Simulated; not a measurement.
## MnIr under changes of volume

One of the cells (13.535 Å³/atom); the others are scaled copies at fixed shape and fractional positions:

```
CELL_PARAMETERS angstrom
2.72590 0.00000 0.00000
0.00000 2.72590 0.00000
0.00000 0.00000 3.64300
ATOMIC_POSITIONS crystal
Ir 0.00000 0.00000 0.00000
Mn 0.50000 0.50000 0.50000
```

| Item | Value |
| --- | --- |
| Program | unnamed code |
| Functional | LDA |
| Potentials or basis | built-in PAW |
| Cutoff | 420 eV (not typed: the program's choice for these potentials) |
| k mesh | 10 × 10 × 7 |
| Occupations | fermi-dirac, width 0.05 eV |
| Spin | collinear spin, ferromagnetic start |
| Starting moments | [0.6, 4.0] μB |

```csv
volume (Å³/atom),energy over the lowest point (meV/atom),pressure (GPa),moment (μB per cell)
12.723,0.00,-14.8,1.04
12.993,?,?,?
13.264,68.23,-24.6,1.19
13.535,113.25,-28.1,1.33
13.805,163.19,-31.0,1.48
14.076,218.12,-33.7,1.59
14.347,277.04,-28.2,2.56
```

Question: What does the run at 12.993 Å³/atom give?

Answer: Energy over the lowest point 29.91 meV/atom; pressure -20.1 GPa; moment 1.10 μB per cell.

Worked out: A Birch-Murnaghan fit of order 3 (a polynomial in V^(-2/3)) to the other rows has no minimum within the range. It gives 30.19 meV/atom at 12.993 Å³/atom, against the run's 29.91, and -dE/dV = -20.4 GPa, against -20.1. The moment follows no smooth curve through the other rows.

Energies are extrapolated to zero smearing.

Caveats: the PAW data sets come from PBE, with cores solved anew for the run's functional, which leaves a small shift of forces and pressure; the starting moments weren't kept (some runs); the moment fell far below its start of 4 μB, so a state of higher moment may lie lower in energy (some runs).

Run times: 7 timed runs behind this (LDA single point; inputs of 2 atoms) took 6.8 to 37 s of wall time each (median 7.8 s), on 2 threads of AMD EPYC (Zen 3). Launch command: `dft run input.yaml --threads 2 --pin off --max-ram 5632MiB --backend cpu --events-out ev --progress --plain --runs-dir out`. The hosts were shared with other jobs. The program was a development build.
